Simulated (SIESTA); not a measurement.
Sr3SnO under changes of volume

One of the cells (26.844 Å³/atom); the others are scaled copies at fixed shape and fractional positions:

```
CELL_PARAMETERS angstrom
5.12000 0.00000 0.00000
0.00000 5.12000 0.00000
0.00000 0.00000 5.12000
ATOMIC_POSITIONS crystal
Sn 0.00000 0.00000 0.00000
Sr 0.50000 0.50000 0.00000
Sr 0.50000 0.00000 0.50000
Sr 0.00000 0.50000 0.50000
O 0.50000 0.50000 0.50000
```

* Program: SIESTA 5.4.2
* Functional: LDA
* Potentials or basis: PseudoDojo 0.4 standard (LDA files)
* Basis: DZP (energy shift 0.003 Ry; two zetas on semicore shells; d shell added on Sr)
* Grid cutoff: 800 Ry
* Energy shift: 0.003 Ry
* k mesh: 5 × 5 × 5
* Occupations: fermi-dirac, width 0.05 eV
* Spin: no spin polarisation

```csv
volume (Å³/atom),energy over the lowest point (meV/atom),pressure (GPa)
25.233,0.00,0.6
25.770,0.16,-0.6
26.307,4.05,-1.7
26.844,11.30,-2.6
27.380,21.59,-3.5
27.917,?,?
28.454,49.96,-4.9
```

**Question.** What does the run at 27.917 Å³/atom give?

**Answer.** Energy over the lowest point 34.58 meV/atom; pressure -4.2 GPa.

Worked out: A Birch-Murnaghan fit of order 3 (a polynomial in V^(-2/3)) to the other rows has its minimum at 25.48 Å³/atom with B0 = V·E''(V) = 56 GPa and B' = 4.2. It gives 34.56 meV/atom at 27.917 Å³/atom, against the run's 34.58, and -dE/dV = -4.2 GPa, against -4.2.

Energies are extrapolated to zero smearing.

Caveats: the basis of atomic orbitals isn't converged, which shifts pressures, moduli and gaps.

Timing: 7 timed runs behind this (LDA single point; inputs of 5 atoms) took 2 to 2.4 min of wall time each (median 2.1 min), on one thread of Intel Xeon Platinum 8488C (Sapphire Rapids). Launch command of the longest: `siesta < Sr3SnO.fdf > Sr3SnO.out 2>&1`. The hosts were shared with other jobs, which can slow a run.
